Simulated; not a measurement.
NbIr₃: energy less free atoms and pressure against volume per atom

Periodic Kohn-Sham DFT of a crystal at fixed atoms; pressure and stress are positive in compression; the energy is the free energy less that of spherical unpolarised free atoms; site moments are those in the method's own spheres, positive along +z. The results are calculated, by an electronic-structure code.

Cell of the first row (space group Pm-3m, No. 221):
```
cell vectors (Å)
   3.8106     0.0000     0.0000
   0.0000     3.8106     0.0000
   0.0000     0.0000     3.8106
atoms (fractions of the cell vectors)
Nb  0.00000  0.00000  0.00000
Ir  0.00000  0.50000  0.50000
Ir  0.50000  0.00000  0.50000
Ir  0.50000  0.50000  0.00000
```

Settings of every row: method all-electron LAPW; functional LDA; relativity scalar; k mesh 9x9x9; filling fermi-dirac; smearing width 0.03 eV; basis error target 1 meV/atom; nucleus gaussian.

Atom start moment: 0 on all atoms.

Limits: no spin-orbit coupling on heavy atoms.

```csv
row,volume per atom (Å³),energy less free atoms (eV/atom),pressure (GPa)
1,13.833,-11.454,15.681
2,14.422,?,?
3,14.716,-11.4724,-7.64
4,14.863,-11.4639,-10.788
5,15.305,-11.4222,-19.182
```

Question: what energy less free atoms and pressure should row 2 give?

Worked fit of energy less free atoms. Take u = (V_r/V)^(2/3) − 1 with V_r = 14.79 Å³ an atom, which is twice the finite (Eulerian) strain; such expansions in the strain, on which the Birch-Murnaghan equation of state is built, carry the rest volume and the bulk modulus. The shown rows have u = 0.04561, 0.00335, -0.00328, -0.02256. Least squares give energy less free atoms = −11.46849 − 1.2681 × u + 34.767 × u² eV/atom; a straight line predicts inner rows, each left out in turn, worse (root mean square 0.023 against 0.00011 eV/atom). The rows lie off it by 0.0000, -0.0001, 0.0001, 0.0000. Its lowest point lies at u = 0.0182, or V = 14.39 Å³ an atom, and the curvature there gives the bulk modulus at fixed shape and fractions, B = (4/9)(1 + u)² E″(u)/V = 357 GPa. The withheld row has u = 0.01694, so the fit gives −11.46849 − 1.2681 × (0.01694) + 34.767 × (0.01694)² = -11.4800 eV/atom.

The calculation gave -11.4802 eV/atom. The fit lies 0.0002 eV/atom (0.34 % of the column's range) above it; its largest miss of a shown row is 0.0001 eV/atom.

Worked fit of pressure. Take u = (V_r/V)^(2/3) − 1 with V_r = 14.79 Å³ an atom, which is twice the finite (Eulerian) strain; such expansions in the strain, on which the Birch-Murnaghan equation of state is built, carry the rest volume and the bulk modulus. The shown rows have u = 0.04561, 0.00335, -0.00328, -0.02256. Least squares give pressure = −9.248 + 475.478 × u + 1558.59 × u² GPa; a straight line predicts inner rows, each left out in turn, worse (root mean square 1 against 0.0053 GPa). The rows lie off it by 0.000, -0.002, 0.003, 0.000. The pressure vanishes at u = 0.0183, or V = 14.39 Å³ an atom, and there the bulk modulus at fixed shape and fractions is B = −V dP/dV = (2/3)(1 + u) dP/du = 362 GPa. The withheld row has u = 0.01694, so the fit gives −9.248 + 475.478 × (0.01694) + 1558.59 × (0.01694)² = -0.746 GPa.

The calculation gave -0.76 GPa. The fit lies 0.014 GPa (1.8 % of the value, 0.04 % of the column's range) above it; its largest miss of a shown row is 0.003 GPa.

Timing: 5 timed runs behind this (inputs of 4 atoms) needed 1.9 to 2.8 min of wall time each (median 2 min), on one thread of Arm Neoverse V2. Launch command: `dft run input.yaml --threads 1 --pin off --max-ram 4096MiB --backend cpu --events-out ev --progress --plain --runs-dir out`. The hosts were shared, and the program was a development build.
